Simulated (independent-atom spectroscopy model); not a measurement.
**Nb₃Rh: microprobe k-ratios**

Material: Nb₃Rh, density 9.471 g/cm³ (from a cell in the Crystallography Open Database). k-ratios are calculated against notional pure-element standards by Monte Carlo with 8000 tracks; absorption is included, secondary fluorescence is not, and H to Be give no line.

Beam 25 keV at normal incidence, take-off angle 52.5°.

```
 line  mass share (%)  k-ratio  k / mass fraction  escaping fraction  mean depth (nm)
Nb Lα            73.0    0.711               0.97               0.69              430
Rh Lα            27.0    0.171               0.63               0.49              420
```

Run: 1.2 s of CPU time on 1 thread of Intel(R) Xeon(R) Processor @ 2.60GHz (shared host), peak memory 0.87 GiB. The time includes the standards where they had not yet been cached.
